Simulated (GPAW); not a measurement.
The system is In2Au.

```
CELL_PARAMETERS angstrom
0.00000 3.25100 3.25100
3.25100 0.00000 3.25100
3.25100 3.25100 0.00000
ATOMIC_POSITIONS crystal
Au 0.00000 0.00000 0.00000
In 0.75000 0.75000 0.75000
In 0.25000 0.25000 0.25000
```

```yaml
Program: GPAW 26.7.0
Task: single point
Functional: PBEsol
Potentials_or_basis: PAW data sets generated in the run's folder for this functional
Cutoff: 600 eV
Basis: pw
k_mesh: 7 × 7 × 7
Occupations: fermi-dirac, width 0.05 eV
Spin: no spin polarisation
```

On this cell: pressure 1.1 GPa; largest force zero by symmetry; band gap on the k mesh none (metal or under the smearing width).

The same run follows on a disturbed copy (atoms moved at random, drawn with an rms of 0.05 Å):

```
Au In
1.0
     0.00000    3.25100    3.25100
     3.25100    0.00000    3.25100
     3.25100    3.25100    0.00000
Au In
1 2
Direct
  0.00389 0.00091 0.00523
  0.74586 0.76692 0.74281
  0.24729 0.24960 0.23844
```

Q: What changes?

A: The energy (extrapolated to zero smearing) moves by +10.2 meV/atom; pressure 1.4 GPa; largest force 0.513 eV/Å; band gap on the k mesh none (metal or under the smearing width).

Forces on the atoms (eV/Å):
```
Au  -0.200 -0.467 -0.069
In  -0.117  0.186 -0.148
In   0.317  0.282  0.217
```

Stress tensor (GPa, compression positive):
```
1.53 0.77 0.16
0.77 1.30 0.89
0.16 0.89 1.51
```

Caveats: with these Cu and Au data sets, volumes or pressures lay over 1.5 % or 2 GPa off other programs in two to four cells of ten.

Time and hardware: of two timed runs behind this (PBEsol single point; inputs of 3 atoms), the shorter needed 23 s of wall time and the longer 2.4 min, on one thread of Intel Xeon 6975P-C (Granite Rapids). The hosts were shared with other jobs, which can slow a run.
